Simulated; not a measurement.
## Cd2TeSe: the effect of functional

Cd2TeSe:

```
Te Cd Se
1.0
     4.49985    0.00000    0.00000
     0.00000    4.49985    0.00000
     0.00000    0.00000    6.32643
Te Cd Se
1 2 1
Direct
  0.00000 0.00000 0.50000
  0.00000 0.50000 0.23232
  0.50000 0.00000 0.76768
  0.50000 0.50000 0.00000
```

The cell comes from a database or a generator and needn't be the stable form of this composition.

Alike in all runs:

* Program: an electronic-structure code
* Task: band structure
* Potentials or basis: all-electron LAPW, scalar-relativistic
* Cutoff: 239 eV (chosen from the basis error)
* Basis error allowed: 0.002 eV/atom
* k mesh: 6 × 6 × 4
* Occupations: fermi-dirac, width 0.05 eV
* Spin: no spin polarisation

Problem. One run gave: gap on the mesh 0.46 eV; pressure 1.1 GPa; largest force 0.01 eV/Å. Which functional did it use?
A. PBE
B. LDA
C. r2SCAN
D. PBEsol

Solution. A.

| functional | gap on the mesh (eV) | pressure (GPa) | largest force (eV/Å) |
| --- | --- | --- | --- |
| PBE | 0.46 | 1.1 | 0.01 |
| LDA | 0.20 | -3.0 | 0.03 |
| PBEsol | 0.34 | -1.3 | 0.02 |
| r2SCAN | 0.93 | -0.1 | 0.01 |

Caveats: spin-orbit coupling is left out, which moves the levels of the heavy elements.

Wall time of the runs with 4 atoms in the input: LDA band structure, 72 s; PBE band structure, 73 s; PBEsol band structure, 73 s; r2SCAN band structure, 75 s. They ran on 2 threads of Arm Neoverse V1. This isn't a like-for-like benchmark. The hosts were shared with other jobs. The program was a development build.
